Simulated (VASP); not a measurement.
A run of VASP 6.6.1:

INCAR

```
PREC = Accurate ; ENCUT = 600
EDIFF = 1E-6 ; ISMEAR = -1
SIGMA = 0.05 ; LREAL = F
LASPH = T ; NELM = 100
ALGO = Normal ; ISIF = 3
LWAVE = F ; LCHARG = F
GGA = PE ; IVDW = 21
IBRION = 2 ; NSW = 40
EDIFFG = -0.01
```

KPOINTS

```
regular mesh
0
Gamma
  7 7 7
```

The input POSCAR:

```
RbCl
1.0
    3.9359705100      0.0000000000      0.0000000000
    0.0000000000      3.9359705100      0.0000000000
    0.0000000000      0.0000000000      3.9359705100
Rb Cl
1 1
Direct
    0.0000000000      0.0000000000      0.0000000000
    0.5000000000      0.5000000000      0.5000000000
```

Potentials or basis: VASP PAW PBE potentials, release 64 (Rb_sv, Cl).

Run with:

```console
$ cat potpaw_PBE.64/Rb_sv/POTCAR potpaw_PBE.64/Cl/POTCAR > POTCAR
$ mpirun -np 1 vasp_std > vasp.out
```

Hardware: 1 thread of AMD EPYC 9R45 (Zen 5), with other jobs on the host.

Task: Estimate the wall time of this run.

Result: Run time: 40 s on 1 thread of AMD EPYC 9R45 (Zen 5) (shared host), peak memory 0.16 GiB. Counts: scf iterations 17, k points 20, ion steps 2.
